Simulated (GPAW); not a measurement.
# Si: band structure with M06-L

The system is Si.

```xyz
2
Lattice="0.0000 2.7219 2.7219 2.7219 0.0000 2.7219 2.7219 2.7219 0.0000" Properties=species:S:1:pos:R:3 pbc="T T T"
Si    0.0000    0.0000    0.0000
Si    1.3609    1.3609    1.3609
```

| Quantity | Value |
| --- | --- |
| Program | GPAW 26.7.0 |
| Task | band structure |
| Functional | M06-L |
| Potentials or basis | GPAW PAW data sets (gpaw-data 1.2.1) |
| Cutoff | 600 eV |
| Basis | pw |
| k mesh | 8 × 8 × 8 |
| Occupations | fermi-dirac, width 0.05 eV |
| Spin | no spin polarisation |
| Maxiter | 150 |
| Band path | GXWKGLUWLK,UX |
| Band points | 80 |

| Quantity | Value |
| --- | --- |
| Pressure | -2.0 GPa |
| Band gap on the k mesh | 0.86 eV, indirect (least direct gap 2.79 eV) |
| Band gap along the path | 0.83 eV, indirect (least direct gap 2.79 eV) |

Levels at the corners of the path, in eV from the valence-band top:
| point | band 1 | band 2 | band 3 | band 4 | band 5 | band 6 | band 7 | band 8 | band 9 |
| --- | --- | --- | --- | --- | --- | --- | --- | --- | --- |
| Γ | -12.39 | 0.00 | 0.00 | 0.00 | 2.79 | 2.79 | 2.79 | 3.98 | 8.15 |
| X | -8.10 | -8.10 | -2.93 | -2.93 | 0.99 | 0.99 | 10.68 | 10.68 | 11.64 |
| W | -7.94 | -7.94 | -3.90 | -3.90 | 4.54 | 4.54 | 5.47 | 5.47 | 11.17 |
| K | -8.55 | -7.48 | -4.35 | -2.50 | 1.50 | 4.44 | 7.92 | 8.51 | 8.74 |
| Γ | -12.39 | 0.00 | 0.00 | 0.00 | 2.79 | 2.79 | 2.79 | 3.98 | 8.15 |
| L | -10.00 | -7.14 | -1.26 | -1.26 | 1.90 | 3.69 | 3.69 | 7.90 | 11.16 |
| U | -8.55 | -7.48 | -4.35 | -2.50 | 1.50 | 4.44 | 7.92 | 8.51 | 8.74 |
| W | -7.94 | -7.94 | -3.90 | -3.90 | 4.54 | 4.54 | 5.47 | 5.47 | 11.17 |
| L | -10.00 | -7.14 | -1.26 | -1.26 | 1.90 | 3.69 | 3.69 | 7.90 | 11.16 |
| K | -8.55 | -7.48 | -4.35 | -2.50 | 1.50 | 4.44 | 7.92 | 8.51 | 8.74 |
| U | -8.55 | -7.48 | -4.35 | -2.50 | 1.50 | 4.44 | 7.92 | 8.51 | 8.74 |
| X | -8.10 | -8.10 | -2.93 | -2.93 | 0.99 | 0.99 | 10.68 | 10.68 | 11.64 |

Run time: 78 s on 1 thread of Intel(R) Xeon(R) Platinum 8488C (Sapphire Rapids), on a shared host, peak memory 0.24 GiB.

Caveat: the PAW data sets were made with another functional, which shifts forces and pressure a little.
